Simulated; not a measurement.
## Notes on Cs2KAgF6

```
F K Ag Cs
1.0
     0.00000    4.57937    4.57937
     4.57937    0.00000    4.57937
     4.57937    4.57937    0.00000
F K Ag Cs
6 1 1 2
Direct
  0.77000 0.23000 0.23000
  0.23000 0.77000 0.23000
  0.23000 0.77000 0.77000
  0.77000 0.23000 0.77000
  0.23000 0.23000 0.77000
  0.77000 0.77000 0.23000
  0.50000 0.50000 0.50000
  0.00000 0.00000 0.00000
  0.25000 0.25000 0.25000
  0.75000 0.75000 0.75000
```

Single point with PBE, no spin polarisation. Cutoff 420 eV, PAW datasets, 7×7×7 Γ-centred k mesh, fermi-dirac filling (width 0.1305 eV).

Is it stable against the elements?

-2.10 eV an atom against the elements' usual phases (free molecules for gases, crystals otherwise, with no correction for O₂ or N₂), so it is bound against them; other compounds may still compete. Relaxing would lower it.

What does the stress say?

The pressure is 2.6 GPa (compression positive), so with the atoms held at these fractions the cell would first expand.

Which atom feels the largest force, and which way?

The largest is on F1 (and as large on other atoms): 0.15 eV/Å, components (-0.15, 0.00, 0.00). It makes 0° with the line to a nearest neighbour, Ag8 at 2.11 Å, pointing towards it.

Describe some of the short contacts.

F–Ag at 2.11 Å: least valence density 0.55 e/Å³ and ELF 0.14 there. F–K at 2.47 Å: least valence density 0.17 e/Å³ and ELF 0.05 there. Cs–F at 3.24 Å: least valence density 0.06 e/Å³ and ELF 0.03 there. These are pseudo-fields; inside the PAW spheres they differ from the all-electron ones.

Is there a gap?

It is a metal, with about 8 states/eV a cell as the mean within 0.25 eV of the Fermi level, mostly F p (55 %) and Ag d (43 %).

Which element gives electrons and which takes them?

Bader charges in e: Cs +0.91, K +0.87, Ag +1.42, F -0.69. In the mean Ag gives up most and F takes most.

Origin: a database entry at a rescaled volume. Caveats: many states at the Fermi level without spin polarisation, so a magnetic state may lie lower; the Fermi level lies in a narrow band between gaps, which spin or distortion may split.

The run behind this (10 atoms in its input) took 89 s on one thread (processor not recorded). The program was a development build.
